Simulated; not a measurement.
IrO2:

```
CELL_PARAMETERS angstrom
4.90337 0.00000 0.00000
0.00000 4.90337 0.00000
0.00000 0.00000 4.90337
ATOMIC_POSITIONS crystal
Ir 0.00000 0.00000 0.00000
Ir 0.00000 0.50000 0.50000
Ir 0.50000 0.00000 0.50000
Ir 0.50000 0.50000 0.00000
O 0.34987 0.34987 0.34987
O 0.65013 0.84987 0.15013
O 0.15013 0.65013 0.84987
O 0.84987 0.15013 0.65013
O 0.65013 0.65013 0.65013
O 0.34987 0.15013 0.84987
O 0.84987 0.34987 0.15013
O 0.15013 0.84987 0.34987
```

Measurements of this composition are mostly on another form, of space group No. 136.

Base run:

* Program: an electronic-structure code
* Functional: PBEsol
* Potentials or basis: built-in PAW
* Cutoff: 420 eV (not typed: the program's choice for these potentials)
* k mesh: 5 × 5 × 5
* Occupations: fermi-dirac, width 0.05 eV
* Spin: no spin polarisation
* Hubbard terms: Ir d U = 3 eV

Its results: band gap on the k mesh none (metal or under the smearing width); pressure -6.6 GPa; largest force 0.029 eV/Å.

Problem. The run is repeated on the same cell with these changes: hubbard terms from Ir d U = 3 eV to Ir d U = 8 eV. What comes out?

Solution. Band gap on the k mesh none (metal or under the smearing width); pressure -0.4 GPa; largest force 0.328 eV/Å.

Caveats: U without spin polarisation on a metal has little footing; the PAW data sets come from PBE, with cores solved anew for the run's functional, which leaves a small shift of forces and pressure.

Time and hardware: of two timed runs behind this (PBEsol+U single point; inputs of 12 atoms), the shorter took 2.9 s of wall time and the longer 3 s, on 4 threads of Arm Neoverse V1. Launch command: `dft run input.yaml --threads 4 --pin off --max-ram 11264MiB --backend cpu --events-out ev --progress --plain --runs-dir out`. The hosts were shared with other jobs. The program was a development build.
